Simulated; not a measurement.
# Zn15BS16: the cost of one run

Method: DFT PBE, scalar-relativistic, plane waves, PAW.

4 further runs of the same task are left out: 4 set aside as unsound or not needed.

## (1) The system as given

The cell holds 32 atoms (BS16Zn15): a = 9.426 Å, b = 9.426 Å, c = 9.426 Å, α = 109.47°, β = 109.47°, γ = 109.47°.

The coordinates of this cell stand in the input of its own run.

The host was relaxed before at PBE: a = 5.442 Å, b = 5.442 Å, c = 5.442 Å, α = 90.00°, β = 90.00°, γ = 90.00° (conventional cell), 20.150 Å³/atom.

Places, in fractions of the supercell: B in place of Zn at (0.250, 0.500, 0.250). The start keeps the symmetry of the ideal site.

Earlier runs gave the host's free energy in this supercell, -67563.763 eV, its gap, 2.02 eV, and ε0 = 9.37.

## (2) Charge 0, atoms relaxed

Input file input.yaml:

```yaml
crystal:
  lattice:
    - [5.4423574058, 5.4423574058, -5.4423574058]
    - [-5.4423574058, -5.4423574058, -5.4423574058]
    - [-5.4423574058, 5.4423574058, 5.4423574058]
  atoms:
    - { symbol: B, position: [0.25, 0.5, 0.25], spin: 0.2 }
    - { symbol: Zn, position: [0.5, 0.25, 0.25] }
    - { symbol: Zn, position: [0.75, 0.0, 0.25] }
    - { symbol: Zn, position: [0.75, 0.5, 0.75] }
    - { symbol: Zn, position: [0.0, 0.5, 0.5] }
    - { symbol: Zn, position: [0.25, 0.25, 0.5] }
    - { symbol: Zn, position: [0.5, 0.0, 0.5] }
    - { symbol: Zn, position: [0.75, 0.75, 0.5] }
    - { symbol: Zn, position: [1.0, 0.75, 0.25] }
    - { symbol: Zn, position: [0.5, 0.5, 0.0] }
    - { symbol: Zn, position: [0.75, 0.25, 0.0] }
    - { symbol: Zn, position: [0.0, 0.25, 0.75] }
    - { symbol: Zn, position: [0.25, 1.0, 0.75] }
    - { symbol: Zn, position: [0.5, 0.75, 0.75] }
    - { symbol: Zn, position: [0.0, 0.0, 0.0] }
    - { symbol: Zn, position: [0.25, 0.75, 0.0] }
    - { symbol: S, position: [0.25, 0.5, 0.0], spin: 0.2 }
    - { symbol: S, position: [0.5, 0.25, 0.0] }
    - { symbol: S, position: [0.75, 0.0, 0.0] }
    - { symbol: S, position: [0.75, 0.5, 0.5] }
    - { symbol: S, position: [0.0, 0.5, 0.25], spin: 0.2 }
    - { symbol: S, position: [0.25, 0.25, 0.25], spin: 0.2 }
    - { symbol: S, position: [0.5, 0.0, 0.25] }
    - { symbol: S, position: [0.75, 0.75, 0.25] }
    - { symbol: S, position: [0.0, 0.75, 0.0] }
    - { symbol: S, position: [0.5, 0.5, 0.75] }
    - { symbol: S, position: [0.75, 0.25, 0.75] }
    - { symbol: S, position: [0.0, 0.25, 0.5] }
    - { symbol: S, position: [0.25, 0.0, 0.5] }
    - { symbol: S, position: [0.5, 0.75, 0.5], spin: 0.2 }
    - { symbol: S, position: [0.0, 0.0, 0.75] }
    - { symbol: S, position: [0.25, 0.75, 0.75] }
  host:
    lattice:
      - [0.0, 2.7211787029, 2.7211787029]
      - [2.7211787029, 0.0, 2.7211787029]
      - [2.7211787029, 2.7211787029, 0.0]
    atoms:
      - { symbol: Zn, position: [0.0, 0.0, 0.0] }
      - { symbol: S, position: [0.25, 0.25, 0.25] }
basis:
  ecutwfc: 420
  xc_grid: 2
kpoints:
  mp_grid: { grid: [2, 2, 2], shift: [0.5, 0.5, 0.5] }
hamiltonian:
  xc: pbe
scf:
  occupations: { method: gaussian, width: 0.02 }
  lower_state_search: "off"
output:
  forces: true
  stress: false
  eigenvalues: true
  populations: true
  charged_corrections:
    defect_position: [0.25, 0.5, 0.25]
    epsilon: [[9.3731, 0.0, 0.0], [0.0, 9.3731, 0.0], [0.0, 0.0, 9.3731]]
  write_density: true
  write_potential: true
  elf: true
  volumetric_format: npy
magnetization:
  spin_polarized: true
relax:
  adjacent_minimum: "off"
  f_tol: 0.03
  max_steps: 40
```

Run with:

```console
$ dft run input.yaml --threads 8 --pin off --max-ram 16384MiB --backend cpu --events-out ev --progress --plain --runs-dir out
```

What time and memory should one allow on 8 threads of Arm Neoverse V2, shared host?

About 93 s, with a peak of 2.3 GiB.
